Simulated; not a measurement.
## Two runs on BaSn

The cell is COD entry 2311052, as deposited and not checked against the literature; nothing was relaxed.

First run: DFT, PBE, all-electron PAW with datasets made for the crystal, scalar-relativistic.

Command: `dft run input.yaml --threads 1 --pin off --max-ram 4096MiB --backend cpu --events-out ev --progress --plain --runs-dir out` The run took 64 s on 1 thread of Arm Neoverse V1, on a shared host, peak memory 0.89 GiB.

```yaml
crystal:
  lattice:
    - [2.655, -6.2425, 0.0]
    - [2.655, 6.2425, 0.0]
    - [0.0, 0.0, 4.65]
  atoms:
    - { symbol: Ba, position: [0.868, 0.132, 0.75] }
    - { symbol: Ba, position: [0.132, 0.868, 0.25] }
    - { symbol: Sn, position: [0.575, 0.425, 0.75] }
    - { symbol: Sn, position: [0.425, 0.575, 0.25] }
kpoints:
  mp_grid: { grid: [7, 7, 7] }
  band_path:
    path:
      - [0.0, 0.0, 0.0]
      - [-0.5, 0.5, 0.0]
      - [-0.2952222282, 0.7047777718, 0.0]
      - [0.2952222282, 0.2952222282, 0.0]
      - [0.0, 0.0, 0.0]
      - [0.0, 0.0, 0.5]
      - [0.2952222282, 0.2952222282, 0.5]
      - [-0.2952222282, 0.7047777718, 0.5]
      - [-0.5, 0.5, 0.5]
    npoints: 8
scf:
  occupations: { method: fermi_dirac, width: 0.05 }
hamiltonian:
  xc: pbe
  pseudopotentials: { kind: all_electron, datasets: crystal }
output:
  forces: true
  stress: true
  eigenvalues: true
  efg: { contact_densities: true }
```

Result: converged; pressure 1.43 GPa; largest force 0.162 eV/Å; no gap on the k mesh; 10 SCF iterations.

Spin–orbit coupling is left out, though it moves levels of the heavy atoms by tenths of an eV or more.

The input is then changed:

```diff
@@ -10,5 +10,5 @@
     - { symbol: Sn, position: [0.425, 0.575, 0.25] }
 kpoints:
-  mp_grid: { grid: [7, 7, 7] }
+  mp_grid: { grid: [10, 10, 10] }
   band_path:
     path:
@@ -25,4 +25,6 @@
 scf:
   occupations: { method: fermi_dirac, width: 0.05 }
+  n_extra_bands: 2
+  algorithm: direct_min
 hamiltonian:
   xc: pbe
```

(1) Predict the outcome of the changed run.

## Answers

(1) It was refused before any iteration. The program says:
```
Error: hamiltonian.pseudopotentials.datasets: crystal, beside a feature not held to (scf.algorithm: direct_min / scf.convergence.dm_fallback; scf.algorithm: direct_min) — the datasets of this kind: all_electron run are made for its crystal, and no such run has been held to what stands beside, or a reason given rules it out; change each as told or leave it out, or set another kind (and leave the keys of all_electron out)
```
